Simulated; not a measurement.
Cu3Sn: the effect of functional

Cu3Sn:

```
Sn Cu
1.0
     0.00000    3.08303    3.08303
     3.08303    0.00000    3.08303
     3.08303    3.08303    0.00000
Sn Cu
1 3
Direct
  0.00000 0.00000 0.00000
  0.25000 0.25000 0.25000
  0.75000 0.75000 0.75000
  0.50000 0.50000 0.50000
```

The cell comes from a database or a generator and needn't be the stable form of this composition.

Alike in all runs:

* Program: an electronic-structure code
* Task: band structure
* Potentials or basis: built-in PAW
* k mesh: 4 × 4 × 4
* Occupations: fermi-dirac, width 0.05 eV
* Spin: no spin polarisation

| functional | cutoff | pressure (GPa) |
| --- | --- | --- |
| LDA | 420 eV (not typed: the program's choice for these potentials) | -11.4 |
| PBEsol | 420 eV (not typed: the program's choice for these potentials) | -7.2 |
| r2SCAN | 500 eV (not typed: the program's choice for these potentials) | ? |

Question: What does the run with functional r2SCAN give?

Answer: Pressure -5.5 GPa.

Caveats: all runs use coarse meshes; the PAW data sets come from PBE, with cores solved anew for the run's functional, which leaves a small shift of forces and pressure.

Wall times with 4 atoms in the input: PBEsol band structure, 5.4 s; LDA band structure, 8.5 s; r2SCAN band structure, 11 s. They ran on 2 threads of Arm Neoverse V1. Each time covers all that its run computed. The hosts were shared, and the program was a development build.
